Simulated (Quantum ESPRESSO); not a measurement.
CuPd under changes of volume

One of the cells (13.961 Å³/atom); the others are scaled copies at fixed shape and fractional positions:

```
CELL_PARAMETERS angstrom
1.51733 -2.19697 0.00000
1.51733 2.19697 0.00000
0.00000 0.00000 4.18800
ATOMIC_POSITIONS crystal
Pd 0.50000 0.50000 0.50000
Cu 0.00000 0.00000 0.00000
```

The cell comes from a database or a generator and needn't be the stable form of this composition.

| Item | Value |
| --- | --- |
| Program | Quantum ESPRESSO 7.5 |
| Functional | PBEsol |
| Potentials or basis | GBRV 1.5 PBEsol |
| Cutoff | 762 eV |
| Density cutoff | 6095 eV |
| k mesh | 11 × 11 × 7 |
| Occupations | fermi-dirac, width 0.05 eV |
| Spin | no spin polarisation |

```tsv
volume (Å³/atom)	energy over the lowest point (meV/atom)	pressure (GPa)
13.123	0.35	1.9
13.402	0.00	-1.9
13.682	5.88	-5.2
13.961	17.24	-8.2
14.240	?	?
14.519	53.73	-13.0
14.798	77.74	-14.9
```

Question: What does the run at 14.240 Å³/atom give?

Answer: Energy over the lowest point 33.39 meV/atom; pressure -10.7 GPa.

Worked out: A Birch-Murnaghan fit of order 3 (a polynomial in V^(-2/3)) to the other rows has its minimum at 13.28 Å³/atom with B0 = V·E''(V) = 180 GPa and B' = 5.2 at fixed shape and positions, which overstates the stiffness. It gives 33.38 meV/atom at 14.240 Å³/atom, against the run's 33.39, and -dE/dV = -10.5 GPa, against -10.7.

Energies are extrapolated to zero smearing.

Timing: 7 timed runs behind this (PBEsol single point; inputs of 2 atoms) needed 19 s of wall time each, on 2 MPI ranks of AMD EPYC 9R45 (Zen 5). Launch command: `OMP_NUM_THREADS=1 mpirun -n 2 pw.x -nk 2 -in pw.in > pw.out`. The hosts were shared, so the times are rough.
